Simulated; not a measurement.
Runs of the program on TiPd. The structure is cubic, space group Pm-3m (No. 221). Conventional cell: a = 3.180 Å, b = 3.180 Å, c = 3.180 Å, α = 90.00°, β = 90.00°, γ = 90.00°. Pd (site symmetry m-3m) is surrounded by 8 Ti at 2.75 Å. Around Ti (site symmetry m-3m) lie 8 Pd at 2.75 Å.

```tsv
task	level	cell	k mesh	q mesh	points for each segment of the path	atoms under strain	mesh quality	gap on the mesh (eV)	pressure (GPa)	relaxed volume (Å³/atom)
phonons	LDA	as given	6 × 6 × 6	2 × 2 × 2	8	-	not flagged	none	-	-
band structure	LDA	as given	8 × 8 × 8	-	14	-	not flagged	none	-11.5	-
relaxation of cell and atoms	HF	relaxed	4 × 4 × 4	-	-	-	coarse	none	0.0	(b)
relaxation of cell and atoms	BLYP+D3(BJ)	relaxed	8 × 8 × 8	-	-	-	not flagged	-	0.0	15.08
relaxation of cell and atoms	revPBE+D3(BJ)	relaxed	8 × 8 × 8	-	-	-	not flagged	none	0.0	15.03
relaxation of cell and atoms	BLYP+D4	relaxed	8 × 8 × 8	-	-	-	not flagged	-	0.0	16.04
relaxation of cell and atoms	revPBE+D4	relaxed	8 × 8 × 8	-	-	-	not flagged	-	0.0	(a)
elastic constants	LDA	as given	6 × 6 × 6	-	-	clamped	not flagged	none	-11.9	-
```

Alike in all rows: potentials or basis built-in PAW; no spin polarisation; cutoff (eV) 420; smearing fermi-dirac 0.05 eV.

**Question.** Fill in the values left out.

**Answer.** (a) 15.78; (b) 16.45.

Caveats: some runs use coarse meshes; the PAW data sets come from PBE, with cores solved anew for the run's functional, which leaves a small shift of forces and pressure; the plane-wave basis is chosen anew once the cell has moved, so the energies of steps on either side of that aren't comparable (some runs); some modes are imaginary (some runs); pairwise dispersion overbinds metals, which lowers pressure and volume (some runs); the cell is more than 3 GPa from zero pressure, which shifts response properties (some runs); the elastic tensor has a negative eigenvalue, so either the cell is unstable as it stands or the mesh is too thin (some runs).

A k mesh can miss the band edges, and the runs leave out spin-orbit coupling on Pd.

A gap of «none» marks a metal or a gap under the smearing width.

Runs at the PBE level aren't shown here.

Run times: 8 timed runs behind this took 1.1 to 30 s of wall time each (median 1.4 s), on 2 threads of AMD EPYC 9R45 (Zen 5) or Intel Xeon Platinum 8259CL (Skylake/Cascade Lake). For example: BLYP+D4 cell relaxation (2 atoms), 1.1 s; revPBE+D3(BJ) cell relaxation (2 atoms), 1.3 s; revPBE+D4 cell relaxation (2 atoms), 1.4 s; BLYP+D3(BJ) cell relaxation (2 atoms), 1.4 s; LDA phonon run, 7.1 s; HF cell relaxation (2 atoms), 30 s. Launch command: `dft run input.yaml --threads 2 --pin off --max-ram 5632MiB --backend cpu --events-out ev --progress --plain --runs-dir out`. The times give a sense of scale, and aren't a controlled comparison. The hosts were shared with other jobs. The program was a development build.
